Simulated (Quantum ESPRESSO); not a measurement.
## TiMo in Quantum ESPRESSO: the effect of functional

The system is TiMo, a slab with vacuum.

```
CELL_PARAMETERS angstrom
2.84799 0.00000 0.00000
-1.06465 2.64151 0.00000
0.00000 0.00000 25.62680
ATOMIC_POSITIONS crystal
Ti 0.50000 0.50000 0.29266
Mo 0.00000 0.00000 0.37560
Ti 0.50000 0.50000 0.45853
Mo 0.00000 0.00000 0.54147
Ti 0.50000 0.50000 0.62440
Mo 0.00000 0.00000 0.70734
```

Alike in all runs:

```yaml
Program: Quantum ESPRESSO 7.5
Task: work function
Potentials_or_basis: SG15 PBE 1.2
Cutoff: 952 eV
Density_cutoff: 3810 eV
k_mesh: 6 × 6 × 1
Occupations: fermi-dirac, width 0.05 eV
Spin: no spin polarisation
```

```tsv
functional	largest force (eV/Å)	work function (eV)
LDA	1.17	5.07
PBEsol	?	?
PBE	0.76	4.76
RPBE	0.76	4.61
revPBE	0.76	4.63
AM05	0.93	4.76
WC	0.92	4.87
PW91	0.76	4.80
```

Question: What does the run with functional PBEsol give?

Answer: Largest force 0.94 eV/Å; work function 4.88 eV.

Caveats: all runs use coarse meshes; the potentials were made for another functional, which shifts forces and pressure (some runs).

Cost: 8 timed runs behind this took 4.6 to 5.1 min of wall time each (median 4.9 min), on 2 MPI ranks of Arm Neoverse V2. The hosts were shared with other jobs.
